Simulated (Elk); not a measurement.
HgTe (Coloradoite): equation of state with LDA

**What was measured.**

A printed reference work, monograph reports, for a bulk crystal of HgTe: bulk modulus 43 GPa.

Crystal: HgTe (Coloradoite).

```
CELL_PARAMETERS angstrom
0.00000 3.21450 3.21450
3.21450 0.00000 3.21450
3.21450 3.21450 0.00000
ATOMIC_POSITIONS crystal
Hg 0.00000 0.00000 0.00000
Te 0.75000 0.75000 0.75000
```

| Item | Value |
| --- | --- |
| Program | Elk 11.2.3 (patched build) |
| Task | equation of state |
| Functional | LDA |
| Potentials or basis | APW+lo converged |
| rgkmax | 10 |
| k mesh | 7 × 7 × 7 |
| Occupations | fermi-dirac, width 0.05 eV |
| Spin | no spin polarisation |

- Equilibrium volume: 33.36 Å³/atom
- Bulk modulus: 47 GPa
- Pressure derivative of the bulk modulus: 5.1 (rough: it moves with the points fitted)

Energy against volume, from the lowest point:
```
volume (Å³/atom)  energy (meV/atom)
          31.223              23.07
          31.887              10.46
          32.551               2.94
          33.215               0.00
          33.880               1.01
          34.544               5.69
          35.208              13.40
```

All runs of the series together: 7.4 min on 4 threads of AMD EPYC 7R43 64-Core Processor (Zen 3) (shared host).

A measured bulk modulus of HgTe is 43 GPa (a printed reference work, monograph); the calculated 47 GPa misses it by +10.0 %. The fit is for a static lattice scaled at fixed shape and fixed fractional positions.

The run has no spin-orbit coupling, so splittings on Hg, Te are missing.
